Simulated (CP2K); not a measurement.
Input of a CP2K 2026.2 run:

Contents of gap_scf.inp:

```
&GLOBAL
  PROJECT gap_scf
  RUN_TYPE ENERGY_FORCE
  PRINT_LEVEL LOW
&END GLOBAL
&FORCE_EVAL
  METHOD QS
  STRESS_TENSOR ANALYTICAL
  &DFT
    BASIS_SET_FILE_NAME BASIS_MOLOPT_UZH
    POTENTIAL_FILE_NAME POTENTIAL_UZH
    &MGRID
      CUTOFF 450
      REL_CUTOFF 60
      NGRIDS 5
    &END MGRID
    &QS
      METHOD GPW
      EPS_DEFAULT 1.0E-10
    &END QS
    &KPOINTS
      SCHEME MONKHORST-PACK 8 8 4
      GAMMA_CENTERED T
      SYMMETRY T
      SYMMETRY_BACKEND SPGLIB
    &END KPOINTS
    &SCF
      SCF_GUESS ATOMIC
      EPS_SCF 1.0E-6
      MAX_SCF 100
      ADDED_MOS 14
      CHOLESKY OFF
      EPS_EIGVAL 1.0E-7
      &DIAGONALIZATION ON
        ALGORITHM STANDARD
      &END DIAGONALIZATION
      &MIXING ON
        METHOD BROYDEN_MIXING
        ALPHA 0.4
        BETA 1.5
        NBUFFER 8
      &END MIXING
      &SMEAR ON
        METHOD GAUSSIAN
        SIGMA [eV] 0.011
      &END SMEAR
    &END SCF
    &XC
      &XC_FUNCTIONAL
        &GGA_X_PBE
        &END GGA_X_PBE
        &GGA_C_PBE
        &END GGA_C_PBE
      &END XC_FUNCTIONAL
    &END XC
    &PRINT
      &KPOINTS ON
      &END KPOINTS
      &MULLIKEN ON
      &END MULLIKEN
      &MO ON
        ENERGIES T
        OCCUPATION_NUMBERS T
        &EACH
          QS_SCF 0
        &END EACH
        ADD_LAST NUMERIC
      &END MO
      &LOWDIN ON
      &END LOWDIN
      &HIRSHFELD ON
        SHAPE_FUNCTION DENSITY
      &END HIRSHFELD
      &E_DENSITY_CUBE ON
        STRIDE 1
      &END E_DENSITY_CUBE
      &V_HARTREE_CUBE ON
        STRIDE 1
      &END V_HARTREE_CUBE
      &ELF_CUBE ON
        STRIDE 1
      &END ELF_CUBE
    &END PRINT
  &END DFT
  &SUBSYS
    &CELL
      A 3.8417188846 0.0000000000 0.0000000000
      B -1.9208594423 3.3270261483 0.0000000000
      C 0.0000000000 0.0000000000 6.3329327300
      PERIODIC XYZ
    &END CELL
    &COORD
      SCALED
      Ga  0.3333333333 0.6666666667 0.0000544900
      Ga  0.6666666667 0.3333333333 0.5000544900
      P   0.3333333333 0.6666666667 0.3739455100
      P   0.6666666667 0.3333333333 0.8739455100
    &END COORD
    &KIND Ga
      BASIS_SET TZVP-MOLOPT-PBE-GTH-q13
      POTENTIAL GTH-PBE-q13
    &END KIND
    &KIND P
      BASIS_SET TZVP-MOLOPT-PBE-GTH-q5
      POTENTIAL GTH-PBE-q5
    &END KIND
    &PRINT
      &ATOMIC_COORDINATES ON
      &END ATOMIC_COORDINATES
      &CELL ON
      &END CELL
      &SYMMETRY ON
      &END SYMMETRY
    &END PRINT
  &END SUBSYS
  &PRINT
    &FORCES ON
    &END FORCES
    &STRESS_TENSOR ON
    &END STRESS_TENSOR
  &END PRINT
&END FORCE_EVAL
```

Potentials or basis: POTENTIAL_UZH Ga GTH-PBE-q13, P GTH-PBE-q5; TZVP-MOLOPT-PBE-GTH basis.

Command:

```console
$ OMP_NUM_THREADS=1 cp2k.psmp -i gap_scf.inp -o gap_scf.out
```

Q: What does it give for the Hirshfeld charges?

A: Ga +0.16; P -0.16 e.

Q: Estimate the pressure.

A: 3.0 GPa.

Q: Estimate the Mulliken charges.

A: Ga +0.40; P -0.40 e.

Q: Estimate the band gap on the k mesh.

A: 1.36 eV, direct.

Stress tensor (GPa, compression positive):
```
 2.90 -0.01  0.00
-0.01  2.89  0.00
 0.00  0.00  3.32
```

Caveat: the basis of atomic orbitals isn't converged, which shifts pressures, moduli and gaps. A k mesh can miss the band edges.

Time and hardware: the PBE single point behind this (4 atoms in its input) took 71 s (wall time) on one thread of Arm Neoverse V2. The host was shared with other jobs, which can slow a run.
